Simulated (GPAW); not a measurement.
The system is SrFeO3.

```xyz
5
Lattice="3.8288 0.0000 0.0000 0.0000 3.8288 0.0000 0.0000 0.0000 3.8288" Properties=species:S:1:pos:R:3 pbc="T T T"
Sr    0.0000    0.0000    0.0000
Fe    1.9144    1.9144    1.9144
O     1.9144    1.9144    0.0000
O     1.9144    0.0000    1.9144
O     0.0000    1.9144    1.9144
```

The cell is a database's computed one.

Base run:

- Program: GPAW 26.7.0
- Functional: PBE
- Potentials or basis: GPAW PAW data sets (gpaw-data 1.2.1)
- Cutoff: 800 eV
- Basis: pw
- k mesh: 7 × 7 × 7
- Occupations: fermi-dirac, width 0.05 eV
- Spin: collinear spin, ferromagnetic start
- Starting moments: [0.0, 3.0, 0.0, 0.0, 0.0] μB

Its results: pressure 3.2 GPa; net moment 3.32 μB per cell; site moments Sr +0.01; Fe +2.74; O +0.11 μB.

**Question.** The run is repeated on the same cell with these changes: k mesh from 7 × 7 × 7 to 5 × 5 × 5; spin from collinear spin, ferromagnetic start to collinear spin, ferromagnetic start, spin-orbit coupling. What comes out?

**Answer.** Pressure 2.4 GPa; net moment 3.10 μB per cell; site moments Sr +0.01; Fe +2.62; O +0.08 μB.

Several settings changed at once, so the effect can't be laid on one alone.

Caveats: a cell with one magnetic atom can't hold antiferromagnetic order, which such compounds often take; spin-orbit coupling was added after a scalar SCF, so levels and gaps hold it while energy, forces, pressure and moments don't (some runs).

Wall time of the runs with 5 atoms in the input: PBE single point, 68 s; PBE band structure, 3 min. They ran on one thread of Arm Neoverse V2. Each time covers all that its run computed. The hosts were shared with other jobs, which can slow a run.
